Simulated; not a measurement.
PtRh:

```
Pt Rh
1.0
     1.37026    0.79112    4.47624
    -1.37026    0.79112    4.47624
     0.00000   -1.58224    4.47624
Pt Rh
1 1
Cartesian
  0.0000 0.0000 0.0000
  0.0000 0.0000 6.7144
```

The cell comes from a database or a generator and needn't be the stable form of this composition.

```yaml
Program: an electronic-structure code
Task: relaxation of cell and atoms
Functional: PBE0
Potentials_or_basis: built-in PAW
Cutoff: "420 eV (not typed: the program's choice for these potentials)"
k_mesh: 6 × 6 × 6
Occupations: fermi-dirac, width 0.05 eV
Spin: no spin polarisation
```

At the start: volume 14.56 Å³/atom.

Question: How do energy, volume and symmetry change on relaxing?

Answer: It ends after 4 steps and the volume is 14.28 Å³/atom (-1.9 %); space group R-3m (No. 166, to 0.05 Å).

Step by step:
```csv
step,energy change (eV),largest force (eV/Å),volume (Å³)
1,0.0000,0.0000,29.11
2,-0.0099,0.0000,28.60
3,-0.0100,0.0000,28.56
4,-0.0096,0.0000,28.56
```

Final structure:
```cif
data_structure
_symmetry_space_group_name_H-M 'P 1'
_symmetry_Int_Tables_number 1
_cell_length_a 4.7042
_cell_length_b 4.7042
_cell_length_c 4.7042
_cell_angle_alpha 33.706
_cell_angle_beta 33.706
_cell_angle_gamma 33.706
_cell_volume 28.56
loop_
_atom_site_label
_atom_site_type_symbol
_atom_site_fract_x
_atom_site_fract_y
_atom_site_fract_z
_atom_site_occupancy
Pt1 Pt 0.00000 0.00000 0.00000 1
Rh1 Rh 0.50000 0.50000 0.50000 1
```

Caveat: the k mesh is coarse (spacing up to 0.45 Å⁻¹), so the values aren't converged, least of all with exact exchange; the plane-wave basis is chosen anew once the cell has moved, so the energies of steps on either side of that aren't comparable; the PAW data sets come from PBE, with cores solved anew for the run's functional, which leaves a small shift of forces and pressure.

The PBE0 cell relaxation behind this (2 atoms in its input) took 96 s of wall time on one NVIDIA H100 GPU, with 2 threads of AMD EPYC 7R13 (Zen 3). The host was shared with other jobs. The program was a development build.
